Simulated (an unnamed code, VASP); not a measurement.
# TaS2: VASP beside the unnamed code

```
CELL_PARAMETERS angstrom
3.33852 0.00000 0.00000
-1.66926 2.89124 0.00000
0.00000 0.00000 12.55107
ATOMIC_POSITIONS crystal
Ta 0.00000 0.00000 0.75000
Ta 0.00000 0.00000 0.25000
S 0.33333 0.66667 0.37347
S 0.66667 0.33333 0.87347
S 0.66667 0.33333 0.62653
S 0.33333 0.66667 0.12653
```

The cell is a database's computed one.

Alike in both runs: task relaxation of cell and atoms; functional PBE; dispersion D4; k mesh 9 × 9 × 3; occupations fermi-dirac, width 0.05 eV; no spin polarisation.

|  | VASP | unnamed code |
| --- | --- | --- |
| version | VASP 6.6.1 | unnamed code |
| potentials or method | VASP PAW PBE potentials, release 64 (Ta_pv, S) | unnamed-code PAW |
| plane-wave cutoff (eV) | 600 | 420 |
| valence electrons in the cell | 46 | 50 |

The unnamed code gave:

| Item | Value |
| --- | --- |
| relaxed volume (Å³/atom) | 18.96 |
| relaxed cell length with the largest relative difference (Å) | 11.981 |
| energy change over the relaxation (meV/atom) | -8 |

Question: Which values does VASP return?

Answer: Relaxed volume (Å³/atom): 18.98; relaxed cell length with the largest relative difference (Å): 11.984; energy change over the relaxation (meV/atom): -8.

The two sets of potentials don't hold the same shells in valence.

Caveats: the plane-wave basis is chosen anew once the cell has moved, so the energies of steps on either side of that aren't comparable (unnamed code). Spin-orbit coupling is left out, which matters for the levels of Ta.

Cost of the runs:

|  | VASP | unnamed code |
| --- | --- | --- |
| wall time | not given | 55 s |
| run on | 1 core | 2 threads |
| processor | Intel Xeon Platinum 8559C (Emerald Rapids) | Intel Xeon at 2.5 GHz (Skylake/Cascade Lake) |
| launch command | `mpirun -np 1 vasp_std > vasp.out` | `dft run input.yaml --threads 2 --pin off --max-ram 5632MiB --backend cpu --events-out ev --progress --plain --runs-dir out` |

Each run was timed once on a host shared with other jobs, which can slow it. The unnamed code's time covers its whole relaxation, of 8 steps. The unnamed code was a development build.
